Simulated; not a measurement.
## Notes on Sr2TaGaO6

```
Sr Ga Ta O
1.0
     0.00000    5.57859    0.00000
     5.57859    0.00000    0.00000
     2.78929    2.78929   -3.94971
Sr Ga Ta O
2 1 1 6
Direct
  0.75000 0.25000 0.50000
  0.25000 0.75000 0.50000
  0.00000 0.00000 0.00000
  0.50000 0.50000 0.00000
  0.24990 0.24990 0.50020
  0.75010 0.75010 0.49980
  0.23270 0.26710 0.00000
  0.26710 0.76730 0.00000
  0.76730 0.73290 0.00000
  0.73290 0.23270 0.00000
```

Method: PBE, no spin polarisation; PAW, plane waves to 420 eV, 6×6×6 Γ-centred mesh, gaussian occupations (width 0.0401 eV), atoms fixed.

Problem. What does the stress say?

Solution. The pressure is 4.9 GPa (compression positive), so with the atoms held at these fractions the cell would first expand.

Problem. Which orbitals make up the band edges?

Solution. Within 0.7 eV of the edges, the states project mainly on O p (96 %) below the gap and on Ta d (65 %) and O p (22 %) above it.

Problem. Describe some of the short contacts.

Solution. Ga–O at 1.97 Å: least valence density 0.59 e/Å³ and ELF 0.24 there. Ta–O at 1.98 Å: least valence density 0.87 e/Å³ and ELF 0.24 there. Sr–O at 2.70 Å: least valence density 0.17 e/Å³ and ELF 0.08 there, a closed-shell (ionic or weak) contact. These are pseudo-fields; inside the PAW spheres they differ from the all-electron ones.

Problem. What is the band gap?

Solution. The gap is 4.10 eV, direct at the points sampled.

Problem. Is it stable against the elements?

Solution. -2.74 eV an atom against the elements' usual phases (free molecules for gases, crystals otherwise, with no correction for O₂ or N₂), so it is bound against them; other compounds may still compete. Relaxing would lower it.

Origin: a database entry at a rescaled volume.

Timing: the run behind this (10 atoms in its input) took 29 s of wall time on one thread (processor not recorded). The program was a development build.
